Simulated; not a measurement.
**SiO₂: random displacements**

All numbers below come from DFT PBE, scalar-relativistic, plane waves, PAW. The runs took a 420 eV cutoff, a Γ-centred 6×6×6 mesh and Gaussian smearing (0.05 eV). No spin polarisation. Energies are free energies at this smearing, counted from the undisturbed cell; pressure is positive in compression.

The starting cell (relaxed at this level; this form isn't the usual structure):

```
CELL_PARAMETERS angstrom
-2.51337 2.51337 3.68939
2.51337 -2.51337 3.68939
2.51337 2.51337 -3.68939
ATOMIC_POSITIONS crystal
Si 0.00000 0.00000 0.00000
Si 0.75000 0.25000 0.50000
O 0.96701 0.62500 0.84201
O 0.37500 0.21701 0.34201
O 0.78299 0.12500 0.15799
O 0.87500 0.03299 0.65799
```

The atoms are displaced (Å, in the unstrained cell):

| atom | ux | uy | uz |
| --- | --- | --- | --- |
| Si1 | -0.039 | 0.013 | -0.015 |
| Si2 | -0.015 | -0.006 | -0.016 |
| O3 | 0.036 | 0.022 | 0.045 |
| O4 | 0.015 | 0.005 | 0.003 |
| O5 | 0.029 | -0.087 | -0.005 |
| O6 | -0.026 | 0.053 | -0.012 |

Strain (Voigt, engineering shear): (-0.0625, 0.0045, -0.0140, 0.0023, 0.0093, 0.0400).

Question: What are the energy change, the stress and the forces?

Answer: ΔE = 130.4 meV/atom; stress (xx, yy, zz, yz, xz, xy; compression positive) (20.73, 3.09, 12.41, -4.50, 2.37, -5.27) GPa; gap on the mesh 5.93 eV.
```
atom Fx (eV/Å) Fy Fz
 Si1       5.28  -0.90   4.46
 Si2       1.18   1.71  -0.66
  O3      -6.21   2.09  -4.94
  O4       0.74  -0.94  -1.02
  O5      -0.63  -0.24   0.68
  O6      -0.37  -1.73   1.48
```

Cost: 1 run of about 0.27 core-minutes, on Arm Neoverse V2 (shared hosts).